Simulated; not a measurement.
# Al2InN3: the gap against volume

Al2InN3, Cmc2_1, a = 9.757 Å, b = 5.611 Å, c = 5.207 Å. The structure is a Materials Project entry; whether it is the stable form wasn't checked. The program: PBEsol, PAW, 420 eV, Γ-centred 6×6×6 mesh on 12 atoms, Gaussian smearing 0.02 eV; no spin polarisation. Shape and atoms are relaxed at each volume; x = ln(V/V0) with V0 = 11.879 Å³/atom. The gap is read at the mesh points alone.

```tsv
x	gap y (eV)
-0.1278	?
-0.0943	2.772
-0.0619	2.591
-0.0305	2.415
0.0000	2.245
0.0296	2.082
0.0583	1.925
0.0953	1.724
```

Task: Fit a straight line to the other rows, give the volume deformation potential of the gap and its pressure coefficient, and predict the missing gap. B0 = 177.9 GPa.

Result: Means x = -0.0005000, y = 2.2506; Σ(Δx)² = 0.02701, ΣΔxΔy = -0.1494; the slope is their ratio. y = 2.2478 − 5.5317 x. The slope is the deformation potential a = dE_g/d ln V = -5.53 eV, and dE_g/dP = −a/B0 = 31.1 meV/GPa. At x = -0.1278 the fit asked for gives 2.955 eV. The run gave 2.959 eV, so the fit is 0.004 eV too low, within twice the rms miss on the fitted rows (0.002 eV).

Semilocal functionals give gaps under the measured ones; changes of the gap mostly carry over better.

Wall time of the runs with 12 atoms in the input, where recorded: PBEsol cell relaxation, 62 s on 4 threads of Intel Xeon at 2.7 GHz; PBEsol fixed-volume relaxation (7 runs), 1.9 to 2.5 min each on 2 threads of Intel Xeon at 2.5 GHz (Skylake/Cascade Lake). The times give a sense of scale, and aren't a controlled comparison. The hosts were shared with other jobs. The program was a development build.
